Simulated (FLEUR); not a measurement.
Here is a FLEUR MaX-R8.1 (later development tree) calculation.

inp.xml

```xml
<?xml version="1.0" encoding="UTF-8" standalone="no"?>
<fleurInput fleurInputVersion="0.39">
   <comment>
      NaTiO2                                                                                              
   </comment>
   <calculationSetup>
      <cutoffs Kmax="4.83" Gmax="15.0" GmaxXC="15.0" numbands="0"/>
      <scfLoop itmax="100" minDistance="0.0002" maxIterBroyd="50" imix="Anderson" alpha="0.05" precondParam="0.0" spinf="2.0" sdNocoIR="T"/>
      <coreElectrons ctail="T" frcor="F" kcrel="0" coretail_lmax="0"/>
      <xcFunctional name="PBEs" relativisticCorrections="F"/>
      <magnetism jspins="1"/>
      <soc l_soc="F" theta="0.0" phi="0.0" spav="F"/>
      <expertModes spex="0" secvar="F"/>
      <geometryOptimization l_f="F" forcealpha="1.0" forcemix="BFGS" epsdisp="0.00001" epsforce="0.00001"/>
      <ldaU l_linMix="F" mixParam="0.05" spinf="1.0"/>
   </calculationSetup>
   <cell>
      <bzIntegration valenceElectrons="33.0" mode="hist" fermiSmearingEnergy="0.00183747">
         <kPointListSelection listName="default-1"/>
         <!-- k-points included here -->
         <xi:include xmlns:xi="http://www.w3.org/2001/XInclude" href="kpts.xml"> </xi:include>
      </bzIntegration>
      <!-- symmetry operations included here -->
      <xi:include xmlns:xi="http://www.w3.org/2001/XInclude" href="sym.xml"> </xi:include>
      <bulkLattice scale="1.0">
         <bravaisMatrix>
            <row-1>    2.8470452221639944     1.6437423253806391    10.2027173099788619</row-1>
            <row-2>   -2.8470452221639944     1.6437423253806391    10.2027173099788619</row-2>
            <row-3>    0.0000000000000000    -3.2874846507612783    10.2027173099788619</row-3>
         </bravaisMatrix>
      </bulkLattice>
   </cell>
   <atomSpecies>
      <species name="Titanium (Ti)" element="Ti" atomicNumber="22">
         <mtSphere radius="2.03" gridPoints="681" logIncrement="0.017"/>
         <atomicCutoffs lmax="8" lnonsphr="8"/>
         <electronConfig flipSpins="F">
            <coreConfig>(1s1/2) (2s1/2) (2p1/2) (2p3/2)</coreConfig>
            <valenceConfig>(3s1/2) (3p1/2) (3p3/2) (4s1/2) (3d3/2) (3d5/2)</valenceConfig>
            <stateOccupation state="(3d3/2)" spinUp="0.400000" spinDown="0.400000"/>
            <stateOccupation state="(3d5/2)" spinUp="0.600000" spinDown="0.600000"/>
         </electronConfig>
         <energyParameters s="4" p="4" d="3" f="4"/>
         <ldaU l="2" U="2" J="0.0" l_amf="F"/>
         <lo type="SCLO" l="0" n="3" eDeriv="0"/>
         <lo type="SCLO" l="1" n="3" eDeriv="0"/>
         <lo type="SCLO" l="1" n="3" eDeriv="1"/>
         <lo type="SCLO" l="3" n="4" eDeriv="2"/>
      </species>
      <species name="Sodium (Na)" element="Na" atomicNumber="11">
         <mtSphere radius="2.51" gridPoints="837" logIncrement="0.014"/>
         <atomicCutoffs lmax="10" lnonsphr="10"/>
         <electronConfig flipSpins="F">
            <coreConfig>(1s1/2)</coreConfig>
            <valenceConfig>(2s1/2) (2p1/2) (2p3/2) (3s1/2)</valenceConfig>
            <stateOccupation state="(3s1/2)" spinUp="0.500000" spinDown="0.500000"/>
         </electronConfig>
         <energyParameters s="3" p="2" d="3" f="4"/>
         <lo type="SCLO" l="0" n="2" eDeriv="0"/>
         <lo type="HELO" l="1" n="3" eDeriv="0"/>
         <lo type="HELO" l="1" n="3" eDeriv="1"/>
         <lo type="SCLO" l="2" n="3" eDeriv="2"/>
         <lo type="SCLO" l="3" n="4" eDeriv="2"/>
      </species>
      <species name="Oxygen (O)" element="O" atomicNumber="8">
         <mtSphere radius="1.56" gridPoints="519" logIncrement="0.02"/>
         <atomicCutoffs lmax="8" lnonsphr="8"/>
         <electronConfig flipSpins="F">
            <coreConfig>(1s1/2)</coreConfig>
            <valenceConfig>(2s1/2) (2p1/2) (2p3/2)</valenceConfig>
            <stateOccupation state="(2p1/2)" spinUp="0.666667" spinDown="0.666667"/>
            <stateOccupation state="(2p3/2)" spinUp="1.333333" spinDown="1.333333"/>
         </electronConfig>
         <energyParameters s="2" p="2" d="3" f="4"/>
         <lo type="SCLO" l="0" n="2" eDeriv="2"/>
         <lo type="SCLO" l="1" n="2" eDeriv="2"/>
         <lo type="SCLO" l="2" n="3" eDeriv="2"/>
      </species>
   </atomSpecies>
   <atomGroups>
      <atomGroup species="Titanium (Ti)">
         <relPos label="                   1">1.000/2.000 1.000/2.000 1.000/2.000</relPos>
         <force calculate="T" relaxXYZ="TTT"/>
      </atomGroup>
      <atomGroup species="Sodium (Na)">
         <relPos label="                   2">.0000000000 .0000000000 .0000000000</relPos>
         <force calculate="T" relaxXYZ="TTT"/>
      </atomGroup>
      <atomGroup species="Oxygen (O)">
         <relPos label="                   3">.2361963900 .2361963900 .2361963900</relPos>
         <relPos label="                   4">-.2361963900 -.2361963900 -.2361963900</relPos>
         <force calculate="T" relaxXYZ="TTT"/>
      </atomGroup>
   </atomGroups>
   <output dos="F" band="F" slice="F">
      <checks vchk="F" cdinf="F"/>
      <bandDOS minEnergy="-.5*Htr" maxEnergy="0.5*Htr" sigma="0.015" storeEVData="T"/>
      <vacuumDOS vacdos="F" integ="F" star="F" nstars="0" locx1="0.0" locy1="0.0" locx2="0.0" locy2="0.0" nstm="0" tworkf="0.0"/>
      <unfoldingBand unfoldBand="F" supercellX="1" supercellY="1" supercellZ="1"/>
      <plotting iplot="0" polar="F">
         <plot TwoD="T" vec1="  1.0  0.0  0.0" vec2="  0.0  1.0  0.0" vec3="  0.0  0.0  1.0" zero="  0.0  0.0  0.0" file="plot"/>
      </plotting>
      <chargeDensitySlicing numkpt="0" minEigenval="0.0" maxEigenval="0.0" nnne="0" pallst="F"/>
      <specialOutput eonly="F"/>
      <moessbauerParams electricFieldGradient="T" isomerShift="T" coreHyperfine="T" valenceHyperfine="T"/>
      <magneticCircularDichroism mcd="F" energyLo="-10.0" energyUp="0.0"/>
   </output>
  <!-- We include the file relax.xml here to enable relaxations (see documentation) -->
  <xi:include xmlns:xi="http://www.w3.org/2001/XInclude" href="relax.xml"> <xi:fallback/> </xi:include>
</fleurInput>
```

The input crystal.txt:

```
NaTiO2
&input cartesian=F /
1.5065914500  0.8698309792  5.3990454898
-1.5065914500  0.8698309792  5.3990454898
0.0000000000  -1.7396619584  5.3990454898
1.8897261246
1.0 1.0 1.0

4
22 0.5000000000  0.5000000000  0.5000000000
11 0.0000000000  0.0000000000  0.0000000000
8 0.2361963900  0.2361963900  0.2361963900
8 0.7638036100  0.7638036100  0.7638036100

&kpt div1=8 div2=8 div3=8 gamma=T /
```

Potentials or basis: all-electron, FLAPW.

Command:

```bash
$ inpgen -f crystal.txt -profile fastHighL
$ # inp.xml edited to the form shown
$ fleur_MPI
```

Question: Predict the band gap on the k mesh.

Answer: None (metal or under the smearing width).

Core levels (eV from the Fermi level):
| atom | levels |
| --- | --- |
| 1 Ti | 1s1/2 -4858.3, 2s1/2 -532.7, 2p1/2 -444.2, 2p3/2 -438.5 |
| 2 Na | 1s1/2 -1026.6 |
| 3 O | 1s1/2 -505.6 |
| 4 O | 1s1/2 -505.6 |

Caveat: an odd number of electrons without spin polarisation forces a metal; a magnetic or distorted state may lie lower; U without spin polarisation on a metal has little footing.

Time and hardware: the PBEsol+U single point behind this (4 atoms in its input) took 3.3 min (wall time) on one thread of Arm Neoverse V2. The command was `inpgen -f crystal.txt -profile fastHighL; fleur_MPI`. The host was shared with other jobs.
